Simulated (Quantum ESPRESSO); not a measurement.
GeF4: single point with PBE

Crystal: GeF4.

```
CELL_PARAMETERS angstrom
-2.74250 2.74250 2.74250
2.74250 -2.74250 2.74250
2.74250 2.74250 -2.74250
ATOMIC_POSITIONS crystal
Ge 0.99812 0.99916 0.00131
F 0.00179 0.65490 0.00229
F 0.01949 0.00520 0.65872
F 0.64323 0.99364 0.00175
F 0.33137 0.35142 0.34216
```

The cell isn't the ideal one: atoms moved at random, drawn with an rms of 0.05 Å.

```
Program             : Quantum ESPRESSO 7.5
Task                : single point
Functional          : PBE
Potentials or basis : SSSP 1.3 efficiency PBE
Cutoff              : 748 eV
Density cutoff      : 5987 eV
k mesh              : 7 × 7 × 7
Occupations         : fermi-dirac, width 0.05 eV
Spin                : no spin polarisation
Mixing beta         : 0.5
Most SCF iterations : 120
SCF threshold       : 1e-09 Ry
```

```yaml
Pressure: 10.5 GPa
Largest_force: 3.475 eV/Å
Band_gap_on_the_k_mesh: 6.22 eV, indirect (least direct gap 6.51 eV)
```

Forces on the atoms (eV/Å):
```
Ge  -0.320 -1.626 -0.460
F   -1.549  1.535 -1.567
F   -0.893 -1.012  0.816
F    0.691 -0.862 -0.769
F    2.071  1.965  1.980
```

Stress tensor (GPa, compression positive):
```
10.64  0.95  3.52
 0.95 10.61  0.46
 3.52  0.46 10.39
```

Levels at points of the mesh, in eV from the valence-band top:
```csv
k point,band 18,band 19,band 20,band 21,band 22,band 23,band 24,band 25
"(0.00, 0.00, 0.00)",-0.53,-0.43,-0.38,-0.29,6.22,12.23,13.18,13.67
```

Wall time 2.9 min on 1 thread of Intel(R) Xeon(R) 6975P-C (Granite Rapids) (shared host), peak memory 0.64 GiB.

Caveat: an odd mesh through Γ misses points on the zone boundary, where band edges often lie.
